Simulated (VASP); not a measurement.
# GaHO2 (Pmn2_1) in VASP: notebook

One crystal, GaHO2, is run at these levels: PBE; tasks: single point.

Program: VASP 6.6.1. These are calculated values, not measurements. Logs are shortened: lines on timing, memory, paths and dates and some standing lists are left out, and cuts for length are marked.

**1. The structure**

It takes space group Pmn2_1 (No. 31, orthorhombic). The conventional cell has a = 2.965 Å, b = 4.334 Å, c = 4.900 Å, α = 90.00°, β = 90.00°, γ = 90.00°. Ga (site symmetry m) is surrounded by 6 O at 1.94 to 2.11 Å. O (site symmetry m) has 1 H at 1.53 Å as nearest neighbours. O (site symmetry m) is surrounded by 1 H at 1.02 Å. Around H (site symmetry m) lie 1 O at 1.02 Å.

The cell comes from a database or a generator and needn't be the stable form of this composition.

**2. Single point, PBE**

INCAR

```
SYSTEM = GaHO2
PREC     = Accurate       ! precision mode
ENCUT    = 550            ! plane-wave cutoff, eV
EDIFF    = 1E-6           ! SCF threshold, eV
ISMEAR   = 0              ! smearing method
SIGMA    = 0.02           ! smearing width, eV
LREAL    = .FALSE.        ! projectors in reciprocal space
LASPH    = .TRUE.         ! aspherical terms in the spheres
NELM     = 80             ! most SCF steps
ALGO     = Normal         ! electronic algorithm
ISIF     = 2              ! what is computed and relaxed
LWAVE    = .FALSE.        ! write WAVECAR
LCHARG   = .TRUE.         ! write CHGCAR
GGA      = PE             ! functional
LELF     = .TRUE.         ! ELF
LVHAR    = .TRUE.       
NBANDS   = 36             ! bands
```

KPOINTS

```
Automatic mesh
0
G
  9 6 6
  0 0 0
```

POSCAR

```
GaHO2
1.0
    2.9646530700      0.0000000000      0.0000000000
    0.0000000000      4.3335555800      0.0000000000
    0.0000000000      0.0000000000      4.9000694500
Ga O H
2 4 2
Direct
    0.0000000000      0.7752454800      0.0012510600
    0.5000000000      0.2247545200      0.5012510600
    0.5000000000      0.0088000100      0.8502560500
    0.0000000000      0.9911999900      0.3502560500
    0.5000000000      0.4950440100      0.1430453400
    0.0000000000      0.5049559900      0.6430453400
    0.0000000000      0.6949349600      0.5187475500
    0.5000000000      0.3050650400      0.0187475500
```

Potentials or basis: VASP PAW PBE potentials, release 64 (Ga_d_GW, O_GW, H_GW).

The run is started by

```
$ cat potpaw_PBE.64/Ga_d_GW/POTCAR potpaw_PBE.64/O_GW/POTCAR potpaw_PBE.64/H_GW/POTCAR > POTCAR
$ mpirun -np 1 vasp_std > vasp.out
```

OUTCAR:

```text
SYSTEM = GaHO2
   PREC = Accurate
   ENCUT = 550
   EDIFF = 1E-6
   ISMEAR = 0
   LREAL = .FALSE.
   LASPH = .TRUE.
   NELM = 80
   ISIF = 2
   GGA = PE

 ion  position               nearest neighbor table
   1  0.000  0.775  0.001-   3 1.94   3 1.94   4 1.95   5 2.04   5 2.04   6 2.11
   2  0.500  0.225  0.501-   4 1.94   4 1.94   3 1.95   6 2.04   6 2.04   5 2.11
   3  0.500  0.009  0.850-   8 1.53   1 1.94   1 1.94   2 1.95
   4  0.000  0.991  0.350-   7 1.53   2 1.94   2 1.94   1 1.95
   5  0.500  0.495  0.143-   8 1.02   1 2.04   1 2.04   2 2.11
   6  0.000  0.505  0.643-   7 1.02   2 2.04   2 2.04   1 2.11
   7  0.000  0.695  0.519-   6 1.02   4 1.53
   8  0.500  0.305  0.019-   5 1.02   3 1.53

  LATTYP: Found a simple orthorhombic cell.
 ALAT       =     2.9646530700
 B/A-ratio  =     1.4617412148
 C/A-ratio  =     1.6528306464

  Lattice vectors:

 A1 = (   2.9646530700,   0.0000000000,   0.0000000000)
 A2 = (   0.0000000000,   4.3335555800,   0.0000000000)
 A3 = (   0.0000000000,   0.0000000000,   4.9000694500)

Analysis of symmetry for initial positions (statically):
=====================================================================
 Subroutine PRICEL returns:
 Original cell was already a primitive cell.

 Routine SETGRP: Setting up the symmetry group for a
 simple orthorhombic supercell.

 Subroutine GETGRP returns: Found  4 space group operations
 (whereof  2 operations were pure point group operations)
 out of a pool of  8 trial point group operations.

The static configuration has the point symmetry C_1h.
 The point group associated with its full space group is C_2v.

Analysis of symmetry for dynamics (positions and initial velocities):
=====================================================================
 Subroutine PRICEL returns:
 Original cell was already a primitive cell.

 Routine SETGRP: Setting up the symmetry group for a
 simple orthorhombic supercell.

 Subroutine GETGRP returns: Found  4 space group operations
 (whereof  2 operations were pure point group operations)
 out of a pool of  8 trial point group operations.

The dynamic configuration has the point symmetry C_1h.
 The point group associated with its full space group is C_2v.

 Subroutine INISYM returns: Found  4 space group operations
 (whereof  2 operations are pure point group operations),
 and found     1 'primitive' translations

----------------------------------------------------------------------------------------

                                     Primitive cell

  volume of cell :      62.9536

  direct lattice vectors                    reciprocal lattice vectors
     2.964653070  0.000000000  0.000000000     0.337307596  0.000000000  0.000000000
     0.000000000  4.333555580  0.000000000     0.000000000  0.230757396  0.000000000
     0.000000000  0.000000000  4.900069450     0.000000000  0.000000000  0.204078740

  length of vectors
     2.964653070  4.333555580  4.900069450     0.337307596  0.230757396  0.204078740

  position of ions in fractional coordinates (direct lattice)
     0.000000000  0.775245480  0.001251060
     0.500000000  0.224754520  0.501251060
     0.500000000  0.008800010  0.850256050
     0.000000000  0.991199990  0.350256050
     0.500000000  0.495044010  0.143045340
     0.000000000  0.504955990  0.643045340
     0.000000000  0.694934960  0.518747550
     0.500000000  0.305065040  0.018747550

  ion indices of the primitive-cell ions
   primitive index   ion index
                 1           1
                 2           2
                 3           3
                 4           4
                 5           5
                 6           6
                 7           7
                 8           8

----------------------------------------------------------------------------------------

 KPOINTS: Automatic mesh

Automatic generation of k-mesh.
 Grid dimensions read from file:
 generate k-points for:    9    6    6

 Generating k-lattice:

  Cartesian coordinates                     Fractional coordinates (reciprocal lattice)
     0.037478622  0.000000000  0.000000000     0.111111111  0.000000000  0.000000000
     0.000000000  0.038459566  0.000000000     0.000000000  0.166666667  0.000000000
     0.000000000  0.000000000  0.034013123     0.000000000  0.000000000  0.166666667

  Length of vectors
     0.037478622  0.038459566  0.034013123

  Shift w.r.t. Gamma in fractional coordinates (k-lattice)
     0.000000000  0.000000000  0.000000000

 Subroutine IBZKPT returns following result:
 ===========================================

 Found     80 irreducible k-points:

 Following reciprocal coordinates:
            Coordinates               Weight
  0.000000  0.000000  0.000000      1.000000
  0.111111  0.000000  0.000000      2.000000
  0.222222  0.000000  0.000000      2.000000
  0.333333  0.000000  0.000000      2.000000
  0.444444  0.000000  0.000000      2.000000
  0.000000  0.166667  0.000000      2.000000
[... 16 lines left out ...]
  0.222222  0.000000  0.166667      4.000000
  0.333333  0.000000  0.166667      4.000000
 [... further k-points ...]
   k-points           NKPTS =     80   k-points in BZ     NKDIM =     80   number of bands    NBANDS=     36
   number of dos      NEDOS =    301   number of ions     NIONS =      8
   total plane-waves  NPLWV =  34560
   dimension x,y,z NGX =    24 NGY =   36 NGZ =   40
   dimension x,y,z NGXF=    48 NGYF=   72 NGZF=   80
   ions per type =               2   4   2
   NGX,Y,Z   is equivalent  to a cutoff of  13.46, 13.81, 13.57 a.u.
   NGXF,Y,Z  is equivalent  to a cutoff of  26.92, 27.62, 27.14 a.u.
 SYSTEM =  GaHO2
   PREC   = accura    normal or accurate (medium, high low for compatibility)
   ISTART =      0    job   : 0-new  1-cont  2-samecut
   ICHARG =      2    charge: 1-file 2-atom 10-const
   ISPIN  =      1    spin polarized calculation?
   LNONCOLLINEAR =      F non collinear calculations
   LSORBIT =      F    spin-orbit coupling
   LASPH  =      T    aspherical Exc in radial PAW
   ENCUT  =  550.0 eV  40.42 Ry    6.36 a.u.   5.67  8.29  9.37*2*pi/ulx,y,z
   NELM   =     80;   NELMIN=  2; NELMDL= -5     # of ELM steps
   EDIFF  = 0.1E-05   stopping-criterion for ELM
   LREAL  =      F    real-space projection
   EDIFFG = 0.1E-04   stopping-criterion for IOM
   NSW    =      0    number of steps for IOM
   IBRION =     -1    ionic relax: 0-MD 1-quasi-New 2-CG
   NFREE  =      0    steps in history (QN), initial steepest desc. (CG)
   ISIF   =      2    stress and relaxation
   ISYM   =      2    0-nonsym 1-usesym 2-fastsym
   POTIM  = 0.5000    time-step for ionic-motion
   TEBEG  =    0.0;   TEEND  =   0.0 temperature during run
   PSTRESS=    0.0 pullay stress
   NELECT =      52.0000    total number of electrons
   NUPDOWN=      -1.0000    fix difference up-down
   EMIN   =  10.00;   EMAX   =-10.00  energy-range for DOS
   EFERMI =   0.00;   METHOD = LEGACY
   ISMEAR =     0;   SIGMA  =   0.02  broadening in eV -4-tet -1-fermi 0-gaus
   EFERMI_NEDOS =   21; number of points for ismear=-14 and -15
   IALGO  =     38    algorithm
   IMIX   =      4    mixing-type and parameters
     AMIX     =   0.40;   BMIX     =  1.00
     AMIX_MAG =   1.60;   BMIX_MAG =  1.00
  volume/ion in A,a.u.               =       7.87        53.10
  Fermi-wavevector in a.u.,A,eV,Ry     =   1.536040  2.902694 32.101832  2.359418
  Thomas-Fermi vector in A             =   2.642744
   LORBIT       =      0    0 simple, 1 ext, 2 COOP (PROOUT), +10 PAW based schemes
   GGA     = PE    functional components
   LHFCALC =     F    Hartree Fock is set to
   AEXX    =    0.0000 exact exchange contribution
   IVDW    =     0    specifies the selected vdW correction
   LEPSILON=     F    determine dielectric tensor
   LRPA    =     F    only Hartree local field effects (RPA)
 non-spin polarized calculation
 Gauss-broadening in eV      SIGMA  =   0.02
  energy-cutoff  :      550.00
  volume of cell :       62.95
 maximum number of plane-waves:      1872
 NGX is ok and might be reduce to    24
   NGX = 11   NGY = 17   NGZ = 19

 number of electron      51.9999980 magnetization

 Free energy of the ion-electron system (eV)
  ---------------------------------------------------
  ext. energy  EPLUGINS =         0.00000000
  ---------------------------------------------------
  free energy    TOTEN  =       -44.62537869 eV

  energy without entropy =      -44.62537869  energy(sigma->0) =      -44.62537869

 E-fermi :   3.5317     XC(G=0): -11.8910

 val. band max:        3.4371154436   @ k =   0.0000   0.0000   0.0000
 cond. band min:       6.8460068755   @ k =   0.0000   0.0000   0.0000
 fundamental gap:      3.4088914319
 Fermi energy:         3.5317354559

 k-point     1 :       0.0000    0.0000    0.0000
  band No.  band energies     occupation
      1     -16.0814      2.00000
      2     -14.6847      2.00000
      3     -13.3023      2.00000
      4     -13.2297      2.00000
      5      -9.2518      2.00000
      6      -9.0521      2.00000
[... 28 lines left out ...]
     35      17.0923      0.00000
     36      17.6579      0.00000

 k-point     2 :       0.1111    0.0000    0.0000
  band No.  band energies     occupation
      1     -15.9907      2.00000
      2     -14.6679      2.00000
      3     -13.3070      2.00000
      4     -13.2268      2.00000
      5      -9.2206      2.00000
      6      -9.0372      2.00000
[... 28 lines left out ...]
     35      16.9630      0.00000
     36      17.5650      0.00000
[... 817 lines left out ...]
     35      16.9753      0.00000
     36      17.2577      0.00000

 k-point    24 :       0.3333    0.0000    0.1667
  band No.  band energies     occupation
      1     -15.3306      2.00000
      2     -14.6879      2.00000
      3     -13.3258      2.00000
      4     -13.2603      2.00000
      5      -9.0587      2.00000
      6      -8.9465      2.00000
[... 28 lines left out ...]
     35      16.9034      0.00000
     36      17.3468      0.00000

 [... further k-points ...]

------------------------ aborting loop because EDIFF is reached ----------------------------------------

  FORCE on cell =-STRESS in cart. coord.  units (eV):
  Direction    XX          YY          ZZ          XY          YZ          ZX
  --------------------------------------------------------------------------------------
  -------------------------------------------------------------------------------------
  Total        2.9379646      2.8402926      3.0085695      0.0000000      0.0000000      0.0000000
  in kB       74.7715974     72.2858317     76.5685019      0.0000000      0.0000000      0.0000000
  external PRESSURE =      74.5419770 kB  Pullay stress =       0.0000000 kB

 VOLUME and BASIS-vectors are now :
 -----------------------------------------------------------------------------
  energy-cutoff  :      550.00
  volume of cell :       62.95
      direct lattice vectors                 reciprocal lattice vectors
     2.964653070  0.000000000  0.000000000     0.337307596  0.000000000  0.000000000
     0.000000000  4.333555580  0.000000000     0.000000000  0.230757396  0.000000000
     0.000000000  0.000000000  4.900069450     0.000000000  0.000000000  0.204078740

 POSITION                                       TOTAL-FORCE (eV/Angst)
 -----------------------------------------------------------------------------------
      0.00000      3.35957      0.00613         0.000000     -0.013601     -0.021883
      1.48233      0.97399      2.45617         0.000000      0.013601     -0.021883
      1.48233      0.03814      4.16631         0.000000      0.113338      0.052281
      0.00000      4.29542      1.71628         0.000000     -0.113338      0.052281
      1.48233      2.14530      0.70093         0.000000      0.125699      0.145040
      0.00000      2.18825      3.15097         0.000000     -0.125699      0.145040
      0.00000      3.01154      2.54190         0.000000      0.221103     -0.175438
      1.48233      1.32202      0.09186         0.000000     -0.221103     -0.175438
 -----------------------------------------------------------------------------------
    total drift:                                0.000000      0.000000      0.000873

  FREE ENERGIE OF THE ION-ELECTRON SYSTEM (eV)
  ---------------------------------------------------
  free  energy   TOTEN  =       -44.6253786850 eV

  energy  without entropy=      -44.6253786850  energy(sigma->0) =      -44.62537869
```

Wall time 5.2 min (1 thread of AMD EPYC 7R43 (Zen 3), shared host); peak memory 0.27 GiB.

What came out:

- Free energy: -44.6254 eV
- Pressure: 7.5 GPa
- Largest force: 0.282 eV/Å
- Band gap on the k mesh: 3.41 eV, direct

Forces on the atoms (eV/Å):
```
Ga   0.000 -0.014 -0.022
Ga   0.000  0.014 -0.022
O    0.000  0.113  0.052
O    0.000 -0.113  0.052
O    0.000  0.126  0.145
O    0.000 -0.126  0.145
H    0.000  0.221 -0.175
H    0.000 -0.221 -0.175
```

**3. Single point, PBE**

run.py

```python
from ase import Atoms
from ase.calculators.vasp import Vasp
from ase.dft.bandgap import bandgap

atoms = Atoms(
    ['Ga', 'Ga', 'O', 'O', 'O', 'O', 'H', 'H'],
    cell=[[2.96465307, 0.0, 0.0], [0.0, 4.33355558, 0.0], [0.0, 0.0, 4.90006945]],
    scaled_positions=[[0.0, 0.77524548, 0.00125106], [0.5, 0.22475452, 0.50125106], [0.5, 0.00880001, 0.85025605], [0.0, 0.99119999, 0.35025605], [0.5, 0.49504401, 0.14304534], [0.0, 0.50495599, 0.64304534], [0.0, 0.69493496, 0.51874755], [0.5, 0.30506504, 0.01874755]],
    pbc=True,
)
calc = Vasp(
    directory='calc',
    xc='pbe',
    pp='PBE',
    setups='gw',
    prec='Accurate',
    encut=550,
    ediff=1e-06,
    ismear=0,
    sigma=0.02,
    lreal=False,
    lasph=True,
    nelm=100,
    algo='Normal',
    isif=2,
    lwave=False,
    lcharg=True,
    lelf=True,
    lvhar=True,
    kpts=[9, 6, 6],
    gamma=True,
    nbands=36,
)
atoms.calc = calc

print('energy (eV):', atoms.get_potential_energy())
print('free energy (eV):', atoms.get_potential_energy(force_consistent=True))
print('forces (eV/A):')
print(atoms.get_forces())
print('stress (eV/A^3, Voigt):', atoms.get_stress())
print('Fermi level (eV):', calc.get_fermi_level())
gap, top, bottom = bandgap(calc)
print('band gap (eV):', gap, 'from (spin, k, band)', top, 'to', bottom)
```

Potentials or basis: VASP PAW PBE potentials, release 64 (Ga_d_GW, O_GW, H_GW).

The run is started by

```
$ python run.py
```

It took 5.4 min on 1 thread of AMD EPYC 7R43 (Zen 3), shared host; peak memory 0.27 GiB.

It converged, with:

* Free energy: -44.6254 eV
* Pressure: 7.5 GPa
* Largest force: 0.282 eV/Å
* Band gap on the k mesh: 3.41 eV, direct

Forces in eV/Å, atoms in the order of the input:
```
Ga   0.000 -0.014 -0.022
Ga   0.000  0.014 -0.022
O    0.000  0.113  0.052
O    0.000 -0.113  0.052
O    0.000  0.126  0.145
O    0.000 -0.126  0.145
H    0.000  0.221 -0.175
H    0.000 -0.221 -0.175
```

Stress tensor (GPa, compression positive):
```
7.48 0.00 0.00
0.00 7.23 0.00
0.00 0.00 7.66
```

Levels at points of the mesh, in eV from the valence-band top:
```
           k point  band 23  band 24  band 25  band 26  band 27  band 28  band 29  band 30
(0.00, 0.00, 0.00)    -0.28    -0.27    -0.23     0.00     3.41     7.85     8.15     9.46
(0.00, 0.50, 0.00)    -0.86    -0.62    -0.25    -0.02     5.86     5.88     8.11     8.25
(0.00, 0.00, 0.50)    -0.71    -0.71    -0.19    -0.19     6.29     6.29    10.21    10.21
(0.00, 0.50, 0.50)    -0.63    -0.63    -0.61    -0.61     6.79     6.79     8.49     8.49
```

PBE gaps usually lie below the measured ones, often by a third to a half.

(Part 1 of 2 ends here.)
